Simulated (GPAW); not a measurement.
# PbO (Litharge) (P4/nmm) in GPAW: convergence with response cutoff (eV)

Aim: find how far response cutoff (eV) must go before the results for PbO (Litharge) settle, at LDA. This setting moves, with any that are tied to it; all else stays.

All numbers are computed with GPAW 26.7.0; they aren't measurements. Logs are shortened: lines on timing, memory, paths and dates and some standing lists are left out, and cuts for length are marked. The log counts tension as positive stress, the text compression.

## 1. Starting point

Symmetry: P4/nmm, No. 129, tetragonal system. The conventional cell has a = 3.990 Å, b = 3.990 Å, c = 5.010 Å, α = 90.00°, β = 90.00°, γ = 90.00°. Pb (site symmetry 4mm) is surrounded by 4 O at 2.33 Å. O (site symmetry -4m2) has 4 Pb at 2.33 Å as nearest neighbours.

## 2. With response cutoff (eV) 10

run.py reads:

```python
import numpy as np
from ase.dft.bandgap import bandgap
from ase.io import read, write
from gpaw import GPAW, PW
from gpaw.response.df import DielectricFunction

atoms = read('PbO.cif')

calc = GPAW(mode=PW(600),
            xc='LDA',
            kpts={'size': (6, 6, 5), 'gamma': True},
            occupations={'name': 'fermi-dirac', 'width': 0.001},
            nbands=33,
            convergence={'density': 1e-06},
            maxiter=150,
            txt='gpaw.txt')
atoms.calc = calc
energy = atoms.get_potential_energy()
calc.write('gs.gpw')
write('result.traj', atoms)
print(f'Energy: {energy:.6f} eV')
print('Fermi level:', round(calc.get_fermi_level(), 4), 'eV')
print(f'Gap: {bandgap(calc)[0]:.4f} eV, direct: {bandgap(calc, direct=True)[0]:.4f} eV')

for size in [(4, 4, 3)]:
    name = 'x'.join(str(n) for n in size)
    dense = calc.fixed_density(kpts={'size': size, 'gamma': True},
                               nbands=74, convergence={'bands': 68, 'eigenstates': 1e-7},
                               update_fermi_level=True, txt=f'dense-{name}.txt')
    dense.write(f'{name}.gpw', mode='all')
    df = DielectricFunction(f'{name}.gpw', frequencies=np.array([0.0]), hilbert=False, eta=0.001,
                            ecut=10, nbands=68, intraband=False, txt=f'df-{name}.txt')
    for xc in ['RPA']:
        for direction in ['x', 'y', 'z', [0, 1, 1], [1, 0, 1], [1, 1, 0]]:
            e0, e = df.get_macroscopic_dielectric_constant(xc=xc, direction=direction)
            print(f'{name} {xc} {direction}: {e0:.4f} without, {e:.4f} with local fields')
```

PbO.cif reads:

```cif
data_PbO
_cell_length_a 3.99000000
_cell_length_b 3.99000000
_cell_length_c 5.01000000
_cell_angle_alpha 90.00000000
_cell_angle_beta 90.00000000
_cell_angle_gamma 90.00000000
_space_group_name_H-M_alt 'P1'
_space_group_name_Hall 'P 1'
_space_group_IT_number 1
loop_
_space_group_symop_operation_xyz
'x,y,z'
loop_
_atom_site_label
_atom_site_type_symbol
_atom_site_symmetry_multiplicity
_atom_site_Wyckoff_symbol
_atom_site_fract_x
_atom_site_fract_y
_atom_site_fract_z
_atom_site_occupancy
Pb1 Pb 1 a 0.5000000000 0.0000000000 0.7600000000 1
Pb2 Pb 1 a 0.0000000000 0.5000000000 0.2400000000 1
O1 O 1 a 0.5000000000 0.5000000000 0.0000000000 1
O2 O 1 a 0.0000000000 0.0000000000 0.0000000000 1
```

Potentials or basis: the program's PAW data sets (release 1.2.1) made for this functional, pw.

Run with:

```console
$ OMP_NUM_THREADS=1 python run.py
```

Wall time 72 s (1 thread of Intel Xeon 6975P-C (Granite Rapids), shared host); peak memory 0.42 GiB.

What came out:

```
Free energy                             : -25.2316 eV
Band gap on the k mesh                  : 1.10 eV, indirect (least direct gap 2.07 eV)
Electronic dielectric tensor (diagonal) : 7.81, 7.81, 6.50
```

## 3. With response cutoff (eV) 20

Edit run.py of step 2 so:

```diff
@@ -31,3 +31,3 @@
     df = DielectricFunction(f'{name}.gpw', frequencies=np.array([0.0]), hilbert=False, eta=0.001,
-                            ecut=10, nbands=68, intraband=False, txt=f'df-{name}.txt')
+                            ecut=20, nbands=68, intraband=False, txt=f'df-{name}.txt')
     for xc in ['RPA']:
```

PbO.cif is that of step 2.

Potentials or basis: the program's PAW data sets (release 1.2.1) made for this functional, pw.

Run with:

```console
$ OMP_NUM_THREADS=1 python run.py
```

Run time: 79 s. Hardware: 1 thread of Intel Xeon 6975P-C (Granite Rapids), shared host; peak memory 0.42 GiB.

What came out:

```
Free energy                             : -25.2316 eV
Band gap on the k mesh                  : 1.10 eV, indirect (least direct gap 2.07 eV)
Electronic dielectric tensor (diagonal) : 7.36, 7.36, 6.12
```

## 4. With response cutoff (eV) 30

Edit run.py of step 3 so:

```diff
@@ -31,3 +31,3 @@
     df = DielectricFunction(f'{name}.gpw', frequencies=np.array([0.0]), hilbert=False, eta=0.001,
-                            ecut=20, nbands=68, intraband=False, txt=f'df-{name}.txt')
+                            ecut=30, nbands=68, intraband=False, txt=f'df-{name}.txt')
     for xc in ['RPA']:
```

PbO.cif is that of step 3.

Run with:

```console
$ OMP_NUM_THREADS=1 python run.py
```

Run time: 76 s. Hardware: 1 thread of Intel Xeon 6975P-C (Granite Rapids), shared host; peak memory 0.41 GiB.

It converged, with:

```yaml
Free_energy: -25.2316 eV
Band_gap_on_the_k_mesh: 1.10 eV, indirect (least direct gap 2.07 eV)
Electronic_dielectric_tensor_diagonal: 7.15, 7.15, 6.05
```

## 5. With response cutoff (eV) 50

Edit run.py of step 4 so:

```diff
@@ -31,3 +31,3 @@
     df = DielectricFunction(f'{name}.gpw', frequencies=np.array([0.0]), hilbert=False, eta=0.001,
-                            ecut=30, nbands=68, intraband=False, txt=f'df-{name}.txt')
+                            ecut=50, nbands=68, intraband=False, txt=f'df-{name}.txt')
     for xc in ['RPA']:
```

PbO.cif is that of step 4.

Run with:

```console
$ OMP_NUM_THREADS=1 python run.py
```

Run time: 72 s. Hardware: 1 thread of Intel Xeon 6975P-C (Granite Rapids), shared host; peak memory 0.42 GiB.

Results (log left out):

| Property | Result |
| --- | --- |
| Free energy | -25.2316 eV |
| Band gap on the k mesh | 1.10 eV, indirect (least direct gap 2.07 eV) |
| Electronic dielectric tensor (diagonal) | 7.12, 7.12, 6.02 |

## 6. With response cutoff (eV) 80

Edit run.py of step 5 so:

```diff
@@ -31,3 +31,3 @@
     df = DielectricFunction(f'{name}.gpw', frequencies=np.array([0.0]), hilbert=False, eta=0.001,
-                            ecut=50, nbands=68, intraband=False, txt=f'df-{name}.txt')
+                            ecut=80, nbands=68, intraband=False, txt=f'df-{name}.txt')
     for xc in ['RPA']:
```

PbO.cif is that of step 5.

Potentials or basis: the program's PAW data sets (release 1.2.1) made for this functional, pw.

Run with:

```console
$ OMP_NUM_THREADS=1 python run.py
```

Wall time 72 s (1 thread of Intel Xeon 6975P-C (Granite Rapids), shared host); peak memory 0.43 GiB.

Results (log left out):

| Item | Value |
| --- | --- |
| Free energy | -25.2316 eV |
| Band gap on the k mesh | 1.10 eV, indirect (least direct gap 2.07 eV) |
| Electronic dielectric tensor (diagonal) | 7.07, 7.07, 6.00 |

## 7. With response cutoff (eV) 120

Edit run.py of step 6 so:

```diff
@@ -31,3 +31,3 @@
     df = DielectricFunction(f'{name}.gpw', frequencies=np.array([0.0]), hilbert=False, eta=0.001,
-                            ecut=80, nbands=68, intraband=False, txt=f'df-{name}.txt')
+                            ecut=120, nbands=68, intraband=False, txt=f'df-{name}.txt')
     for xc in ['RPA']:
```

PbO.cif is that of step 6.

Run with:

```console
$ OMP_NUM_THREADS=1 python run.py
```

Wall time 75 s (1 thread of Intel Xeon 6975P-C (Granite Rapids), shared host); peak memory 0.44 GiB.

It converged, with:

| Property | Result |
| --- | --- |
| Free energy | -25.2316 eV |
| Band gap on the k mesh | 1.10 eV, indirect (least direct gap 2.07 eV) |
| Electronic dielectric tensor (diagonal) | 6.98, 6.98, 5.95 |

## 8. With response cutoff (eV) 160

Edit run.py of step 7 so:

```diff
@@ -31,3 +31,3 @@
     df = DielectricFunction(f'{name}.gpw', frequencies=np.array([0.0]), hilbert=False, eta=0.001,
-                            ecut=120, nbands=68, intraband=False, txt=f'df-{name}.txt')
+                            ecut=160, nbands=68, intraband=False, txt=f'df-{name}.txt')
     for xc in ['RPA']:
```

PbO.cif is that of step 7.

Potentials or basis: the program's PAW data sets (release 1.2.1) made for this functional, pw.

Run with:

```console
$ OMP_NUM_THREADS=1 python run.py
```

gpaw.txt:

```text
__  _  _
 | _ |_)|_||  |
 |__||  | ||/\| - 26.7.0

Input parameters:
  mode=PW(ecut=600.0),
  convergence={'density': 1e-06},
  kpts=MonkhorstPack(size=(6, 6, 5), gamma=True),
  maxiter=150,
  nbands=33,
  occupations=Occupations(name='fermi-dirac', width=0.001),
  xc=XC(name='LDA')

Diagonalizing LCAO Hamiltonian
Converting LCAO to pw mode
   .---------.
  /|         |
 * |         |
 | |  Pb     |
 | |         |
 | |         |
 |Pb---------.
 |/    O    /
 O---------*

Atoms  # Å, Bohr magnetons
|   | symbol |        x |        y |        z |    initial magnetic moments |
|---|--------|----------|----------|----------|-----------------------------|
| 0 |     Pb | 1.995000 | 0.000000 | 3.807600 | ( 0.0000,  0.0000,  0.0000) |
| 1 |     Pb | 0.000000 | 1.995000 | 1.202400 | ( 0.0000,  0.0000,  0.0000) |
| 2 |      O | 1.995000 | 1.995000 | 0.000000 | ( 0.0000,  0.0000,  0.0000) |
| 3 |      O | 0.000000 | 0.000000 | 0.000000 | ( 0.0000,  0.0000,  0.0000) |

Unit cell  # Å
| periodic |        x |        y |        z |  lengths |    angles |
|----------|----------|----------|----------|----------|-----------|
|      yes | 3.990000 | 0.000000 | 0.000000 | 3.990000 | 90.000000 |
|      yes | 0.000000 | 3.990000 | 0.000000 | 3.990000 | 90.000000 |
|      yes | 0.000000 | 0.000000 | 5.010000 | 5.010000 | 90.000000 |

Number of symmetries: 8
Symmetry operations  # r_c * U_cc + t_c -> r_c
|   | kind |            matrix            |
|---|------|------------------------------|
| 0 |  E   |  1, 0, 0,  0, 1, 0,  0, 0, 1 |
| 1 |  σ   |  1, 0, 0,  0,-1, 0,  0, 0, 1 |
| 2 |  C2  |  0, 1, 0,  1, 0, 0,  0, 0,-1 |
| 3 |  S4  |  0, 1, 0, -1, 0, 0,  0, 0,-1 |
| 4 |  S4  |  0,-1, 0,  1, 0, 0,  0, 0,-1 |
| 5 |  C2  |  0,-1, 0, -1, 0, 0,  0, 0,-1 |
| 6 |  σ   | -1, 0, 0,  0, 1, 0,  0, 0, 1 |
| 7 |  C2  | -1, 0, 0,  0,-1, 0,  0, 0, 1 |

BZ-sampling:
  Number of BZ points: 180
  Number of IBZ points: 30

  Monkhorst-Pack size: [6, 6, 5]
  Monkhorst-Pack shift: [0.08333333333333333, 0.08333333333333333, 0.0]

K-points  # in reciprocal-cell coordinates
|     |                                coordinates |     weight |
|-----|--------------------------------------------|------------|
|   0 | (  0.00000000,   0.00000000,   0.00000000) | 0.00555556 |
|   1 | (  0.00000000,   0.00000000,   0.20000000) | 0.01111111 |
|   2 | (  0.00000000,   0.00000000,   0.40000000) | 0.01111111 |
|   3 | (  0.16666667,   0.00000000,   0.00000000) | 0.02222222 |
|   4 | (  0.16666667,   0.00000000,   0.20000000) | 0.04444444 |
|   5 | (  0.16666667,   0.00000000,   0.40000000) | 0.04444444 |
|   6 | (  0.16666667,   0.16666667,   0.00000000) | 0.02222222 |
|   7 | (  0.16666667,   0.16666667,   0.20000000) | 0.04444444 |
|   8 | (  0.16666667,   0.16666667,   0.40000000) | 0.04444444 |
|   9 | (  0.33333333,   0.00000000,   0.00000000) | 0.02222222 |
| ... |                                            |            |
|  29 | (  0.50000000,   0.50000000,   0.40000000) | 0.01111111 |

Plane wave coefficients: 2692
Cutoff: 600.0 eV

Spin-components: 1 (collinear spins)
Bands:           33
Projectors:      22
Spin-degeneracy: 2
Datatype:        complex128

Parallelization:
  kpt:    1
  domain: 1
  band:   1

Density:
  Valence electrons: 40.0
  Components: 1
  Grid points: [24 24 30]
  Charge: 0.0  # |e|

Potential:
  Grid points: [24 24 30]

species:
  Pb:
    name:    Lead
    Z:       82.0
    valence: 14
    core:    68
    charge:  0.0  # [|e|]
    compensation charges:
      type: gauss
      rc: 0.38  # [Å]
      lmax: 2
    cutoffs:
      filter: 2.36  # [Å]
      core: 2.43  # [Å]
    projectors
    | kind |    occ | energy [eV] | rcut [Å] |
    |------|--------|-------------|----------|
    |   6s |  2.000 |     -12.249 |    1.259 |
    |   6p |  2.000 |      -3.713 |    1.275 |
    |   5d | 10.000 |     -21.326 |    1.217 |
    |    s |        |      14.962 |    1.259 |
    |    p |        |      23.498 |    1.275 |
    |    d |        |       5.885 |    1.217 |

    Using partial waves for Pb as LCAO basis

  O:
    name:    Oxygen
    Z:       8.0
    valence: 6
    core:    2
    charge:  0.0  # [|e|]
    compensation charges:
      type: gauss
      rc: 0.21  # [Å]
      lmax: 2
    cutoffs:
      filter: 1.17  # [Å]
      core: 0.83  # [Å]
    projectors
    | kind |    occ | energy [eV] | rcut [Å] |
    |------|--------|-------------|----------|
    |   2s |  2.000 |     -23.752 |    0.688 |
    |   2p |  4.000 |      -9.195 |    0.598 |
    |    s |        |       3.459 |    0.688 |
    |    p |        |      18.016 |    0.598 |
    |    d |        |       0.000 |    0.619 |

    Using partial waves for O as LCAO basis

Reference energy: -1137997.683398  # eV

eigensolver:
  PPCG
  Converge bands: occupied
  niter=2

density mixing:
  MSR1-Mixer
  Pratt-step length: 0.05
  Maximum mixing coefficient: 0.75
  Old densities: 10
  SVD Regularization: 0.005
  Good broyden scale: 1.0
  Trust region scale: 1.0
  Backstep threshold: 4.0
  History deletion threshold: 6.0
  Fourier metric: weight=20.0, sigma=0.015

occupation numbers:
  Fermi-Dirac:
    width: 0.0010  # eV

poisson solver:
  ecut: 4800.0  # eV

xc functional:
  name: None

convergence criteria:
- Maximum integral of absolute [dens]ity change: 1e-06 electrons / valence electron
- Maximum [total energy] change in last 3 cyles: 0.0005 eV / valence electron
- Maximum integral of absolute [eigenst]ate change: 4e-08 eV^2 / valence electron
maximum number of iterations: 150

SCF iterations
|iter     | |      energy | eigst |  dens |
|---------|-|-------------|-------|-------|
|iter:   1| |  -29.193211 | +0.07 |       |
|iter:   2| |  -27.866099 | -1.29 | -0.98 |
|iter:   3| |  -25.309801 | -0.74 | -1.05 |
|iter:   4| |  -25.255945 | -2.73 | -1.52 |
|iter:   5| |  -25.232044 | -2.85 | -1.73 |
|iter:   6| |  -25.231541 | -3.74 | -2.60 |
|iter:   7| |  -25.231582c| -5.01 | -3.04 |
|iter:   8| |  -25.231570c| -5.47 | -3.61 |
|iter:   9| |  -25.231565c| -6.32 | -3.93 |
|iter:  10| |  -25.231565c| -7.49c| -4.39 |
|iter:  11| |  -25.231565c| -7.71c| -4.70 |
|iter:  12| |  -25.231565c| -8.04c| -5.63 |
|iter:  13| |  -25.231565c| -8.60c| -6.26c|

Converged in 13 steps
Energy contributions relative to reference atoms: (reference = -1137997.683398)

Energy contributions:
  Kinetic:          31.528199
  Coulomb:         -31.524401
  Zero:             -0.008478
  External:          0.000000
  Xc:              -25.226885
  Entropy:          -0.000000
  Spinorbit:         0.000000
  ----------------------------
  Free energy:     -25.231565
  Extrapolated:    -25.231565

dipole moment: (-28.002645, -28.002645, -28.132045)  # |e|*Ang

Fermi level: 5.250
Eigenvalues  # (at kpt = [0.000, 0.000, 0.000])
| band index |      eig [eV] | occ [0-2] |
|------------|---------------|-----------|
|          0 |       -12.815 |     2.000 |
|        ... |               |           |
|         12 |        -1.969 |     2.000 |
|         13 |        -1.488 |     2.000 |
|         14 |         0.974 |     2.000 |
|         15 |         0.974 |     2.000 |
|         16 |         3.541 |     2.000 |
|         17 |         3.600 |     2.000 |
[... 8 lines left out ...]
|         26 |        12.593 |     0.000 |
|         27 |        13.181 |     0.000 |
|        ... |               |           |
|         32 |        21.187 |     0.000 |

Gap: 1.102 eV
Transition (v -> c):
  (s=0, k=0, n=19, [0.00, 0.00, 0.00]) -> (s=0, k=27, n=20, [0.50, 0.50, 0.00])
Direct/indirect transitions are different
Direct gap: 2.069 eV
Transition at: (s=0, k=27, n=19, [0.50, 0.50, 0.00])
# Writing to gs.gpw (mode='')
```

stdout:

```text
Energy: -25.231565 eV
Fermi level: 5.2501 eV
Gap: 1.1016 eV, direct: 2.0694 eV
4x4x3 RPA x: 7.8056 without, 6.9438 with local fields
4x4x3 RPA y: 7.8056 without, 6.9438 with local fields
4x4x3 RPA z: 6.6456 without, 5.9243 with local fields
4x4x3 RPA [0, 1, 1]: 7.2256 without, 6.4341 with local fields
4x4x3 RPA [1, 0, 1]: 7.2256 without, 6.4341 with local fields
4x4x3 RPA [1, 1, 0]: 7.8056 without, 6.9438 with local fields
```

Wall time 81 s (1 thread of Intel Xeon 6975P-C (Granite Rapids), shared host); peak memory 0.44 GiB.

What came out:

| Property | Result |
| --- | --- |
| Free energy | -25.2316 eV |
| Band gap on the k mesh | 1.10 eV, indirect (least direct gap 2.07 eV) |
| Electronic dielectric tensor (diagonal) | 6.94, 6.94, 5.92 |

## 9. Summary

```
response cutoff (eV)  dielectric constant  SCF cycles  CPU time (s)  peak memory (GiB)
                  10                7.371          13            72               0.42
                  20                6.948          13            79               0.42
                  30                6.781          13            76               0.41
                  50                6.752          13            72               0.42
                  80                6.714          13            72               0.43
                 120                6.636          13            75               0.44
                 160                6.604          13            81               0.44
```

Against the tightest run, the dielectric constant stays within 0.05 from 120 on. The tightest run that finished is the yardstick and may itself not be fully converged.

Caveats: the long-wavelength limit can be off by a per cent or two; spin-orbit coupling is left out, which as a rule narrows the gap of such compounds by several tenths of an eV; an odd mesh through Γ misses points on the zone boundary, where band edges often lie.
